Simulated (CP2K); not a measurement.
## Te2Pd (Merenskyite) under changes of volume

One of the cells (24.111 Å³/atom); the others are scaled copies at fixed shape and fractional positions:

```
Te Pd
1.0
     4.03650    0.00000    0.00000
    -2.01825    3.49571    0.00000
     0.00000    0.00000    5.12620
Te Pd
2 1
Direct
  0.66667 0.33333 0.75000
  0.33333 0.66667 0.25000
  0.00000 0.00000 0.00000
```

```yaml
Program: CP2K 2026.2
Functional: PBEsol
Potentials_or_basis: POTENTIAL_UZH Te GTH-PBE-q6, Pd GTH-PBE-q18; TZVP-MOLOPT-PBE-GTH basis
Density_cutoff: 6803 eV
k_mesh: 8 × 8 × 5
Occupations: fermi-dirac, width 0.05 eV
Spin: no spin polarisation
```

```tsv
volume (Å³/atom)	energy over the lowest point (meV/atom)	pressure (GPa)	largest force (eV/Å)
22.664	?	?	?
23.147	80.99	11.5	1.591
23.629	50.63	8.7	1.343
24.111	28.14	6.3	1.116
24.593	12.69	4.0	0.908
25.075	3.53	2.1	0.717
25.558	0.00	0.3	0.541
```

Task: What does the run at 22.664 Å³/atom give?

Result: Energy over the lowest point 120.14 meV/atom; pressure 14.6 GPa; largest force 1.861 eV/Å.

Worked out: A Birch-Murnaghan fit of order 3 (a polynomial in V^(-2/3)) to the other rows has its minimum at 25.65 Å³/atom, just outside them, with B0 = V·E''(V) = 87 GPa and B' = 4.9 at fixed shape and positions, which overstates the stiffness. It gives 120.26 meV/atom at 22.664 Å³/atom, against the run's 120.14, and -dE/dV = 14.6 GPa, against 14.6.

Energies are extrapolated to zero smearing.

Caveats: with these potentials and basis sets, volumes of gold and of layered tellurides can stand 1.5 % and more from those of plane-wave programs; the potentials were made for another functional, which shifts forces and pressure; the cell's inner coordinates are idealised or old, which leaves forces on the atoms; the basis of atomic orbitals isn't converged, which shifts pressures, moduli and gaps.

Run times: 7 timed runs behind this (PBEsol single point; inputs of 3 atoms) took 36 to 54 s of wall time each (median 46 s), on one thread of Intel Xeon Platinum 8375C (Ice Lake). Launch command: `OMP_NUM_THREADS=1 cp2k.psmp -i te2pd_eos.inp -o te2pd_eos.out`. The hosts were shared, so the times are rough.
